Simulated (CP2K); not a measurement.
TlBiSe2:

```
Bi Tl Se
1.0
     7.97776    0.00000    0.00000
     6.82842    4.12521    0.00000
     6.82842    1.90249    3.66031
Bi Tl Se
1 1 2
Direct
  0.00000 0.00000 0.00000
  0.50000 0.50000 0.50000
  0.26120 0.26120 0.26120
  0.73880 0.73880 0.73880
```

The cell comes from a database or a generator and needn't be the stable form of this composition.

Base run:

```yaml
Program: CP2K 2026.2
Functional: OLYP
Potentials_or_basis: POTENTIAL_UZH Bi GTH-PBE-q5, Tl GTH-PBE-q13, Se GTH-PBE-q6; TZVP-MOLOPT-PBE-GTH basis
Density_cutoff: 9184 eV
k_mesh: 7 × 7 × 7
Occupations: fermi-dirac, width 0.05 eV
Spin: no spin polarisation
```

Its results: band gap on the k mesh 0.38 eV, direct; pressure 2.4 GPa; largest force 0.082 eV/Å.

After a change of settings the same cell gave: band gap on the k mesh 0.95 eV, direct; pressure 4.5 GPa; largest force 0.063 eV/Å. Which change was it?
A. functional from OLYP to vdW-DF2
B. functional from OLYP to PBE
C. functional from OLYP to TASK
D. functional from OLYP to PBEsol

C.

TASK gives the wider gap, since meta-GGAs in the generalised Kohn-Sham scheme recover part of the derivative discontinuity.

Caveats: the potentials were made for another functional, which shifts forces and pressure; spin-orbit coupling is left out, which as a rule narrows the gap of such compounds by several tenths of an eV; an odd mesh through Γ misses points on the zone boundary, where band edges often lie; the basis of atomic orbitals isn't converged, which shifts pressures, moduli and gaps.

Timing: 7 timed runs behind this (inputs of 4 atoms) took 2.3 to 5.7 min of wall time each (median 2.6 min), on one thread of Arm Neoverse V2. Launch command: `OMP_NUM_THREADS=1 cp2k.psmp -i tlbise2_charges.inp -o tlbise2_charges.out`. The hosts were shared with other jobs.
